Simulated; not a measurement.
Crystal: TiRh.

```
Rh Ti
1.0
     3.11520    0.00000    0.00000
     0.00000    3.11520    0.00000
     0.00000    0.00000    3.11520
Rh Ti
1 1
Direct
  0.00000 0.00000 0.00000
  0.50000 0.50000 0.50000
```

The cell comes from a database or a generator and needn't be the stable form of this composition.

```yaml
Program: an electronic-structure code
Task: relaxation of cell and atoms
Functional: HSE06
Potentials_or_basis: built-in PAW
Cutoff: "420 eV (not typed: the program's choice for these potentials)"
k_mesh: 5 × 5 × 5
Occupations: fermi-dirac, width 0.05 eV
Spin: no spin polarisation
```

At the start: volume 15.12 Å³/atom.

Task: Where does the relaxation end?

Result: It ends after 4 steps and the volume is 14.54 Å³/atom (-3.8 %); space group Pm-3m (No. 221, to 0.05 Å).

The path:
| step | energy change (eV) | largest force (eV/Å) | volume (Å³) |
| --- | --- | --- | --- |
| 1 | 0.0000 | 0.0000 | 30.23 |
| 2 | -0.0283 | 0.0000 | 29.16 |
| 3 | -0.0284 | 0.0000 | 29.08 |
| 4 | -0.0278 | 0.0000 | 29.08 |

Final structure:
```
Rh Ti
1.0
     3.07531    0.00000    0.00000
     0.00000    3.07531    0.00000
     0.00000    0.00000    3.07531
Rh Ti
1 1
Direct
  0.00000 0.00000 0.00000
  0.50000 0.50000 0.50000
```

Caveat: the k mesh is coarse (spacing up to 0.40 Å⁻¹), so the values aren't converged, least of all with exact exchange; the plane-wave basis is chosen anew once the cell has moved, so the energies of steps on either side of that aren't comparable; the PAW data sets come from PBE, with cores solved anew for the run's functional, which leaves a small shift of forces and pressure.

The HSE06 cell relaxation behind this (2 atoms in its input) took 44 s of wall time on one NVIDIA H100 GPU, with 2 threads of AMD EPYC 7R13 (Zen 3). The host was shared, and the program was a development build.
